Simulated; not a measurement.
The system is BP.

```
P B
1.0
     3.18832    0.00000    0.00000
    -1.59416    2.76116    0.00000
     0.00000    0.00000    5.29007
P B
2 2
Cartesian
  0.0000 1.8408 1.9816
  1.5942 0.9204 4.6267
  0.0000 1.8408 0.0022
  1.5942 0.9204 2.6472
```

Measurements of this composition are mostly on another form, of space group No. 216.

Base run:

* Program: an electronic-structure code
* Functional: PBE
* Potentials or basis: built-in PAW
* Cutoff: 420 eV (not typed: the program's choice for these potentials)
* k mesh: 10 × 10 × 5
* Occupations: fermi-dirac, width 0.05 eV
* Spin: no spin polarisation

Its results: band gap on the k mesh 1.17 eV, indirect (least direct gap 2.75 eV); pressure 1.7 GPa; largest force 0.005 eV/Å.

Task: After a change of settings the same cell gave: band gap on the k mesh 1.06 eV, indirect (least direct gap 2.72 eV); pressure -4.7 GPa; largest force 0.005 eV/Å. Which change was it?
A. functional from PBE to LDA
B. functional from PBE to PBEsol
C. functional from PBE to r2SCAN; cutoff from 420 eV (not typed: the program's choice for these potentials) to 500 eV (not typed: the program's choice for these potentials)

Result: A.

LDA binds more tightly than PBE, so the same cell stands under less pressure.

Caveats: the k mesh misses the band edges, so the gap on the mesh is wider than the one along the path; the PAW data sets come from PBE, with cores solved anew for the run's functional, which leaves a small shift of forces and pressure (some runs).

Run times: 5 timed runs behind this (inputs of 4 atoms) took 5 to 28 s of wall time each (median 6.7 s), on one thread of Intel Xeon at 2.3 GHz. Of these: PBE band structure, 5 s; PBEsol band structure, 5.1 s; LDA band structure, 6.7 s; r2SCAN band structure, 12 s. The times give a sense of scale, and aren't a controlled comparison. The hosts were shared with other jobs. The program was a development build.
